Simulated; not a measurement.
A first try at a breakdown of dispersion, smearing and cutoff terms of SiTe2, space group P-3m1, using the program, Python API.

`site2.extxyz`
```text
3
Lattice="3.80047037 0.0 0.0 -1.90023519 3.29130389 0.0 0.0 0.0 7.0790864" Properties=species:S:1:pos:R:3 pbc="T T T"
Si    0.00000000    0.00000000    0.00000000
Te   -0.00000002    2.19420260    5.47502489
Te    1.90023521    1.09710129    1.60406151
```

At the Python prompt:
```pycon
>>> import warnings
>>> import dft as az
>>> warnings.simplefilter("ignore", az.DeckWarning)
>>> crystal = az.Crystal.from_extxyz("site2.extxyz")
>>> setup = crystal.calculation().kpoints(mesh=(6, 6, 4)).occupations("Fixed").scf(tolerance=1e-10)
>>> with_term = setup.functional("pbesol", dispersion="d3bjatm").basis(380).cutoff_correction(530).run(threads=1).report
RunWarning: iter 1: σ=0 fill of 18 bands saw a band overlap (occupied 7.8631 eV > unoccupied 7.0546 eV) — on an unconverged iterate often a transient of an unconverged empty band; one that stands at the close is told there (band_overlap_at_count); if the run fails to converge, the spectrum is likely genuinely metallic at σ=0 — use a smearing of finite width or the tetrahedron method (which not [...]
RunWarning: the bands overlap at the fill by count (18 filled at each k-point of a channel): the highest filled level, 7.880235 eV at k-index 3, stands 0.8040 eV over the lowest empty one, 7.076245 eV at k-index 13, so that a fill of the lowest levels lies lower and no gap is reported. A metal, or a carrier in a host's bands, wants a smearing of finite width or the tetrahedron method [...]
>>> without = setup.functional("pbesol").basis(380).run(threads=1).report
>>> finer = setup.functional("pbesol").basis(530).run(threads=1).report
RunWarning: iter 1: σ=0 fill of 18 bands saw a band overlap (occupied 7.8629 eV > unoccupied 7.0545 eV) — on an unconverged iterate often a transient of an unconverged empty band; one that stands at the close is told there (band_overlap_at_count); if the run fails to converge, the spectrum is likely genuinely metallic at σ=0 — use a smearing of finite width or the tetrahedron method (which not [...]
RunWarning: the bands overlap at the fill by count (18 filled at each k-point of a channel): the highest filled level, 7.879976 eV at k-index 3, stands 0.8040 eV over the lowest empty one, 7.076021 eV at k-index 13, so that a fill of the lowest levels lies lower and no gap is reported. A metal, or a carrier in a host's bands, wants a smearing of finite width or the tetrahedron method [...]
>>> removed = az.free_energy_without(with_term, az.EnergyTerm.DISPERSION)
>>> print(f"dispersion term            {with_term['components']['e_disp']:.5f} eV")
dispersion term            -1.01189 eV
>>> print(f"F less dispersion          {removed:.5f} eV, run without it {without['free_energy_ev']:.5f} eV")
F less dispersion          -14424.31868 eV, run without it -14424.31868 eV
>>> print(f"F less smearing term       {az.free_energy_without(without, az.EnergyTerm.SMEARING):.5f} eV")
F less smearing term       -14424.31868 eV
>>> print(f"estimated gain to 530 eV   {with_term['cutoff_correction']['energy_ev']:.5f} eV, found {finer['free_energy_ev'] - without['free_energy_ev']:.5f} eV")
estimated gain to 530 eV   -0.00469 eV, found -0.00472 eV
```

No error stopped it. What is wrong with the input all the same?

The fault: fixed occupations, though the bands overlap at this level of theory. The change:

```diff
--- before
+++ after
@@
 
-setup = crystal.calculation().kpoints(mesh=(6, 6, 4)).occupations("Fixed").scf(tolerance=1e-10)
+setup = (
+    crystal.calculation()
+    .kpoints(mesh=(6, 6, 4))
+    .occupations("fermi_dirac", width=0.05)  # fractional filling near the Fermi level
+    .scf(tolerance=1e-10)
+)
 with_term = setup.functional("pbesol", dispersion="d3bjatm").basis(380).cutoff_correction(530).run(threads=1).report
```

Typed at the interpreter:
```pycon
[earlier lines as before]
>>> setup = (
...     crystal.calculation()
...     .kpoints(mesh=(6, 6, 4))
...     .occupations("fermi_dirac", width=0.05)  # fractional filling near the Fermi level
...     .scf(tolerance=1e-10)
... )
>>> with_term = setup.functional("pbesol", dispersion="d3bjatm").basis(380).cutoff_correction(530).run(threads=1).report
>>> without = setup.functional("pbesol").basis(380).run(threads=1).report
>>> finer = setup.functional("pbesol").basis(530).run(threads=1).report
>>> removed = az.free_energy_without(with_term, az.EnergyTerm.DISPERSION)
>>> print(f"dispersion term            {with_term['components']['e_disp']:.5f} eV")
dispersion term            -1.01189 eV
>>> print(f"F less dispersion          {removed:.5f} eV, run without it {without['free_energy_ev']:.5f} eV")
F less dispersion          -14424.44938 eV, run without it -14424.44938 eV
>>> print(f"F less smearing term       {az.free_energy_without(without, az.EnergyTerm.SMEARING):.5f} eV")
F less smearing term       -14424.43420 eV
>>> print(f"estimated gain to 530 eV   {with_term['cutoff_correction']['energy_ev']:.5f} eV, found {finer['free_energy_ev'] - without['free_energy_ev']:.5f} eV")
estimated gain to 530 eV   -0.00470 eV, found -0.00473 eV
```

Notes:
- Total energies depend on the potentials; only differences at equal settings carry meaning. A total without «per atom» is that of the whole cell that was run.
- The cutoff lies under the one recommended for these potentials in some of the runs.
- Dispersion corrections can be off by several per cent in the lattices of metals, and by several GPa in the pressure at a fixed cell.
- For a metal this k-point mesh is coarse: on a finer one energies can move by several to tens of meV an atom and pressures by half a GPa or more, differences at one mesh by less.
- This cell is a computed structure, which may not be the phase found in nature.
- The script silences the warnings on its input, which a real study should read.
- Timing: 9.2 s on 1 thread of Arm Neoverse V1, with other jobs on the host, peak memory 0.43 GiB.
